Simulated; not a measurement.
# Two inputs for NbTlWO6

Cell: a computed structure from the Materials Project (it need not be an observed phase).

```cif
data_NbTlWO6
_symmetry_space_group_name_H-M 'Imma'
_symmetry_Int_Tables_number 74
_cell_length_a 7.4021
_cell_length_b 7.4717
_cell_length_c 10.5480
_cell_angle_alpha 90.000
_cell_angle_beta 90.000
_cell_angle_gamma 90.000
loop_
_atom_site_label
_atom_site_type_symbol
_atom_site_symmetry_multiplicity
_atom_site_Wyckoff_symbol
_atom_site_fract_x
_atom_site_fract_y
_atom_site_fract_z
Nb Nb 4 b 0.0000 0.5000 0.5000
Tl Tl 4 e 0.5000 0.7500 0.3737
W W 4 c 0.2500 0.2500 0.2500
O7 O 4 e 0.5000 0.2500 0.3092
O8 O 4 e 0.0000 0.7500 0.4353
O9 O 16 j 0.6909 0.4331 0.1273
```

One atom of each set is listed; the run and its k-mesh use a cell of 18 atoms with edges of 7.45, 7.45, 7.45 Å.

Reference run. All values are calculated (DFT, PBE, plane waves and PAW, scalar-relativistic, 420 eV cutoff, Γ-centred 5×5×5 k-points, Fermi–Dirac smearing 0.02 eV), not measured.

Q: The input is changed as follows: `kpoints.mp_grid.shift`: not typed → [0.5, 0.5, 0.5]; `basis.ecutrho_ratio`: not typed → 4. What happens to V_zz (10²¹ V/m²) and η?

A: 

| site | V_zz reference | η reference | V_zz changed | η changed |
| --- | --- | --- | --- | --- |
| Nb | -5.11 | 0.46 | -5.11 | 0.46 |
| Tl | 0.28 | 0.61 | 0.28 | 0.61 |
| W | 12.22 | 0.38 | 12.22 | 0.38 |
| O7 | 3.33 | 0.10 | 3.33 | 0.10 |
| O8 | 0.039 | 0.25 | 0.040 | 0.22 |
| O9 | -1.70 | 0.82 | -1.70 | 0.82 |

No V_zz moves by more than 0.01. SCF iterations: 9 and 9.

On the reference run: At this cell the principal stresses reach 5 GPa in size with PBE, which can matter for small gradients. The largest force is 0.4 eV/Å, so the atoms aren't at the calculated equilibrium and relaxing them would move these values. Spin–orbit coupling is left out, which by the program's warning shifts gradients at and beside heavy atoms such as Tl by some per cent, and by up to a factor of two.

Time and hardware: of two timed runs behind this (inputs of 18 atoms), the shorter took 75 s of wall time and the longer 78 s, on one thread of Arm Neoverse V1. Launch command: `dft run input.yaml --threads 1 --pin off --max-ram 2560MiB --backend cpu --events-out ev --progress --plain --runs-dir out`. The hosts were shared, so the times are rough. The program was a development build.
